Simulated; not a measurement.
Ti3Nb:

```
Nb Ti
1.0
    -1.97757    1.97757    4.49151
     1.97757   -1.97757    4.49151
     1.97757    1.97757   -4.49151
Nb Ti
1 3
Direct
  0.00000 0.00000 0.00000
  0.50000 0.50000 0.00000
  0.25000 0.75000 0.50000
  0.75000 0.25000 0.50000
```

The cell comes from a database or a generator and needn't be the stable form of this composition.

* Program: an electronic-structure code
* Task: relaxation of cell and atoms
* Functional: RPBE
* Potentials or basis: built-in PAW
* Cutoff: 420 eV (not typed: the program's choice for these potentials)
* k mesh: 9 × 9 × 9
* Occupations: fermi-dirac, width 0.05 eV
* Spin: no spin polarisation

At the start: volume 17.57 Å³/atom.

How do energy, volume and symmetry change on relaxing?

It ends after 6 steps and the volume is 18.02 Å³/atom (+2.6 %); space group I4/mmm (No. 139, to 0.05 Å).

The path:
```csv
step,energy change (eV),largest force (eV/Å),volume (Å³)
1,0.0000,0.0000,70.26
2,-0.0161,0.0000,72.06
3,-0.0171,0.0000,72.05
4,-0.0182,0.0000,72.05
5,-0.0183,0.0000,72.07
6,-0.0186,0.0000,72.07
```

Final structure:
```cif
data_structure
_symmetry_space_group_name_H-M 'P 1'
_symmetry_Int_Tables_number 1
_cell_length_a 5.2848
_cell_length_b 5.2848
_cell_length_c 5.2848
_cell_angle_alpha 135.261
_cell_angle_beta 135.261
_cell_angle_gamma 65.125
_cell_volume 72.07
loop_
_atom_site_label
_atom_site_type_symbol
_atom_site_fract_x
_atom_site_fract_y
_atom_site_fract_z
_atom_site_occupancy
Nb1 Nb 0.00000 0.00000 0.00000 1
Ti1 Ti 0.50000 0.50000 0.00000 1
Ti2 Ti 0.25000 0.75000 0.50000 1
Ti3 Ti 0.75000 0.25000 0.50000 1
```

Caveat: the plane-wave basis is chosen anew once the cell has moved, so the energies of steps on either side of that aren't comparable; the PAW data sets come from PBE, with cores solved anew for the run's functional, which leaves a small shift of forces and pressure.

Timing: the RPBE cell relaxation behind this (4 atoms in its input) needed 35 s of wall time on 2 threads of Intel Xeon Platinum 8259CL (Skylake/Cascade Lake), with a peak memory of 0.54 GiB. The command was `dft run input.yaml --threads 2 --pin off --max-ram 5632MiB --backend cpu --events-out ev --progress --plain --runs-dir out`. The host was shared, so the time is rough. The program was a development build.
